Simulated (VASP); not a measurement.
Wanted: the native input for a VASP 6.6.1 run.

```yaml
Task: relaxation of cell and atoms
Functional: PBE
Potentials_or_basis: VASP PAW PBE potentials, release 64 (Cu, Cl)
Cutoff: 600 eV
k_mesh: 12 × 12 × 6
Occupations: gaussian, width 0.02 eV
Spin: no spin polarisation
Dipole_correction: no
Further_INCAR_settings: ALGO = Fast; EDIFF = 1e-06; IBRION = 2; EDIFFG = -0.005; NSW = 100; ISIF = 3
```

The structure of CuCl lies in POSCAR:

```
CuCl
1.0
    3.8181756491      0.0000000000      0.0000000000
   -1.9090878245      3.3066371082      0.0000000000
    0.0000000000      0.0000000000      6.3236150227
Cu Cl
2 2
Direct
    0.6666666667      0.3333333333      0.8719479801
    0.3333333333      0.6666666667      0.3719479801
    0.6666666667      0.3333333333      0.5030520199
    0.3333333333      0.6666666667      0.0030520199
```

The cell comes from a database or a generator and needn't be the stable form of this composition.

The input as run:

INCAR

```
SYSTEM = CuCl
  PREC = Accurate
  ENCUT = 600
  EDIFF = 1E-6
  ISMEAR = 0
  SIGMA = 0.02
  LREAL = .FALSE.
  LASPH = .TRUE.
  NELM = 100
  ALGO = Fast
  ISIF = 3
  LWAVE = .FALSE.
  LCHARG = .FALSE.
  GGA = PE
  IBRION = 2
  NSW = 100
  EDIFFG = -0.005
```

KPOINTS

```
regular mesh
0
G
  12 12 6
  0 0 0
```

Potentials or basis: VASP PAW PBE potentials, release 64 (Cu, Cl).

The run is started by

```console
$ cat potpaw_PBE.64/Cu/POTCAR potpaw_PBE.64/Cl/POTCAR > POTCAR
$ mpirun -np 1 vasp_std > vasp.out
```

Results of the run:

| Property | Result |
| --- | --- |
| Pressure after relaxing | 0.0 GPa |
| Band gap on the k mesh | 0.56 eV, direct |

Caveat: the relaxation stopped at its first step, so nothing moved.

Wall time 72 s on 1 thread of Intel(R) Xeon(R) 6975P-C (Granite Rapids), on a shared host, peak memory 0.31 GiB.
